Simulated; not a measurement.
**TiHg under strain**

Theory: DFT r2SCAN, scalar-relativistic, plane waves, PAW. (500 eV cutoff, 14×14×10 k-mesh, Gaussian smearing of 0.10 eV, no spin polarisation)

The relaxed crystal:

```yaml
crystal:
  lattice:
    - [2.98491, 0.00000, 0.00000]
    - [0.00000, 2.98491, 0.00000]
    - [0.00000, 0.00000, 4.10862]
  atoms:
    - { symbol: Ti, position: [0.50000, 0.50000, 0.50000] }
    - { symbol: Hg, position: [0.00000, 0.00000, 0.00000] }
```

Deformation: shear that moves c along a by the strain times its height over the a-b plane, the cell held and the atoms relaxed, all within the symmetry that the strain leaves. Energies are extrapolated to zero smearing.

Spin–orbit coupling is left out, which can shift energies with elements as heavy as these.

| strain (%) | ΔE (meV/atom) | a (Å) | b (Å) | c (Å) |
| --- | --- | --- | --- | --- |
| +0.0 | 0.0 | 2.985 | 2.985 | 4.109 |
| +1.0 | 0.4 | 2.985 | 2.985 | 4.109 |
| +2.0 | 1.8 | 2.985 | 2.985 | 4.109 |
| +3.0 | 4.0 | 2.985 | 2.985 | 4.110 |
| +4.0 | 7.2 | 2.985 | 2.985 | 4.112 |
| +6.0 | 16.1 | 2.985 | 2.985 | 4.116 |

(1) What stiffness (1/V) d²E/dε² at zero strain does a cubic fit over all points give?

Answers

(1) A cubic fit gives (1/V) d²E/dε² = 79 GPa at zero strain (the shear constant for this plane and direction).

Time and hardware: 5 of the runs behind this (r2SCAN single point; inputs of 2 atoms) needed 22 to 62 s of wall time each (median 58 s), on one thread (processor not recorded). The program was a development build.
